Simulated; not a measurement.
## Relaxation of RbAu

Level of theory: DFT LDA, scalar-relativistic, plane waves, PAW. Run with 420 eV cutoff, 14×14×14 k-mesh, Gaussian smearing of 0.10 eV, no spin polarisation.

What was changed: uniaxial strain along c, with a, b and atoms relaxed: +3.0 %.

Spin–orbit coupling is left out, which can shift energies with elements as heavy as these.

Command:

```bash
dft run input.yaml --threads 1 --pin off --max-ram 2560MiB --backend cpu --events-out ev --progress --plain --runs-dir out
```

Input:

```yaml
crystal:
  lattice:
    - [3.8731081156, 0.0, 0.0]
    - [0.0, 3.8731081156, 0.0]
    - [0.0, 0.0, 4.0194472132]
  atoms:
    - { symbol: Rb, position: [0.5, 0.5, 0.5] }
    - { symbol: Au, position: [0.0, 0.0, 0.0] }
basis:
  ecutwfc: 420
kpoints:
  mp_grid: { grid: [14, 14, 14] }
hamiltonian:
  xc: lda
scf:
  occupations: { method: gaussian, width: 0.1 }
output:
  forces: true
  stress: true
  eigenvalues: true
  write_density: true
  write_potential: true
  elf: true
  volumetric_format: npy
relax:
  adjacent_minimum: "off"
  f_tol: 0.008
  max_steps: 40
  cell: { stress_tol: 0.015, fix: [c, angles] }
```

F is the free energy. Steps run on the plane waves of an earlier cell, but the last one, and at times one on the way, on a freshly chosen basis, so a repeated geometry can differ a little in energy. The held parts of the cell keep their stress, so P needn't end at zero.

Steps:

```csv
step,F − F(1) (eV),largest force component (eV/Å),V (Å³/atom),P (GPa)
1,0.0000,0.000,30.148,-0.35
2,-0.0003,0.000,30.020,-0.26
3,-0.0005,0.000,29.834,-0.13
4,-0.0004,0.000,29.834,-0.13
```

Relaxed structure:

```xyz
2
Lattice="3.8529 0.0000 0.0000 0.0000 3.8529 0.0000 0.0000 0.0000 4.0194" Properties=species:S:1:pos:R:3 pbc="T T T"
Rb    1.9265    1.9265    2.0097
Au    0.0000    0.0000    0.0000
```

Symmetry: P4/mmm, No. 123, tetragonal system. Conventional cell: a = 3.853 Å, b = 3.853 Å, c = 4.019 Å, α = 90.00°, β = 90.00°, γ = 90.00°. Around Rb (site symmetry 4/mmm) lie 8 Au at 3.39 Å and 4 Rb at 3.85 Å. Au (site symmetry 4/mmm) is surrounded by 8 Rb at 3.39 Å and 4 Au at 3.85 Å.

The run converged. The run took 82 s on 1 thread of Intel(R) Xeon(R) Platinum 8259CL CPU @ 2.50GHz (Skylake/Cascade Lake) (shared host), peak memory 0.59 GiB.